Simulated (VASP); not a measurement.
Crystal: AgO.

```
Ag O
1.0
     2.37559   -2.17839    0.00000
     2.37559    2.17839    0.00000
    -0.06281    0.00000    5.57566
Ag O
2 2
Direct
  0.00000 0.50000 0.50000
  0.50000 0.00000 0.00000
  0.00358 0.99642 0.25000
  0.99642 0.00358 0.75000
```

The cell comes from a database or a generator and needn't be the stable form of this composition.

| Quantity | Value |
| --- | --- |
| Program | VASP 6.6.1 |
| Task | relaxation of cell and atoms |
| Functional | PBEsol |
| Potentials or basis | VASP PAW PBE potentials, release 64 (Ag, O) |
| Cutoff | 600 eV |
| k mesh | 14 × 14 × 8 |
| Occupations | gaussian, width 0.1 eV |
| Spin | no spin polarisation |

At the start: pressure -2.4 GPa; volume 14.43 Å³/atom.

Q: How do energy, volume and symmetry change on relaxing?

A: Over 25 steps the energy falls by 3.7 meV/atom and the volume is 14.25 Å³/atom (-1.2 %); space group P4_2/mmc (No. 131, to 0.05 Å).

The path:
```
step  energy change (eV)  largest force (eV/Å)  pressure (GPa)  volume (Å³)
   1              0.0000                0.0073           -2.42        57.71
   2             -0.0058                0.0014            1.89        55.90
   3             -0.0098                0.0036            0.11        56.59
   4             -0.0098                0.0036            0.20        56.57
   5             -0.0105                0.0043            0.17        56.62
   6             -0.0117                0.0065            0.10        56.78
   7             -0.0118                0.0076            0.06        56.86
   8             -0.0120                0.0041           -0.14        56.96
   9             -0.0122                0.0000           -0.38        57.07
  10             -0.0122                0.0007           -0.37        57.07
  11             -0.0125                0.0025           -0.33        57.06
  12             -0.0128                0.0062           -0.27        57.04
  13             -0.0135                0.0139           -0.13        57.00
  14             -0.0141                0.0297            0.12        56.90
  15             -0.0141                0.0337            0.19        56.88
  16             -0.0144                0.0180           -0.02        56.97
  17             -0.0145                0.0084           -0.14        57.03
  18             -0.0146                0.0040            0.05        56.95
  19             -0.0146                0.0032            0.05        56.96
  20             -0.0146                0.0042            0.00        56.98
  21             -0.0146                0.0047           -0.01        56.99
  22             -0.0146                0.0058           -0.06        57.02
  23             -0.0146                0.0055           -0.04        57.01
  24             -0.0146                0.0025            0.05        56.99
  25             -0.0146                0.0031            0.03        56.99
```

Final structure:
```
Ag O
1.0
     2.27904   -2.28498    0.00892
     2.27904    2.28498    0.00892
    -0.03920    0.00000    5.47203
Ag O
2 2
Direct
  0.00000 0.50000 0.50000
  0.50000 0.00000 0.00000
  0.00105 0.99895 0.25000
  0.99895 0.00105 0.75000
```

Caveat: the PAW data sets were made with another functional, which shifts forces and pressure a little.

Timing: the PBEsol cell relaxation behind this (4 atoms in its input) took 58 min of wall time on one MPI rank of Intel Xeon 6975P-C (Granite Rapids). The command was `mpirun -np 1 vasp_std > vasp.out`. The host was shared with other jobs.
